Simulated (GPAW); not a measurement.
The system is SiC (Moissanite 3C).

```
Si C
1.0
     0.00000    2.17900    2.17900
     2.17900    0.00000    2.17900
     2.17900    2.17900    0.00000
Si C
1 1
Cartesian
  0.0000 0.0000 0.0000
  1.0895 1.0895 1.0895
```

Base run:

| Property | Result |
| --- | --- |
| Program | GPAW 26.7.0 |
| Functional | mBEEF |
| Potentials or basis | GPAW PAW data sets (gpaw-data 1.2.1) |
| Cutoff | 800 eV |
| Basis | pw |
| k mesh | 10 × 10 × 10 |
| Occupations | fermi-dirac, width 0.05 eV |
| Spin | no spin polarisation |

Its results: band gap on the k mesh 1.81 eV, indirect (least direct gap 5.12 eV); pressure -0.4 GPa.

Task: The run is repeated on the same cell with these changes: functional from mBEEF to rSCAN; band points from 80 to 100. What comes out?

Result: Band gap on the k mesh 1.74 eV, indirect (least direct gap 5.07 eV); pressure -0.2 GPa.

Caveats: the PAW data sets were made with another functional, which shifts forces and pressure a little.

Not every run made on this cell is shown here.

Wall-clock times with 2 atoms in the input: mBEEF band structure, 94 s; rSCAN band structure, 1.7 min. They ran on one thread of Arm Neoverse V1. Each time covers all that its run computed. The hosts were shared with other jobs, which can slow a run.
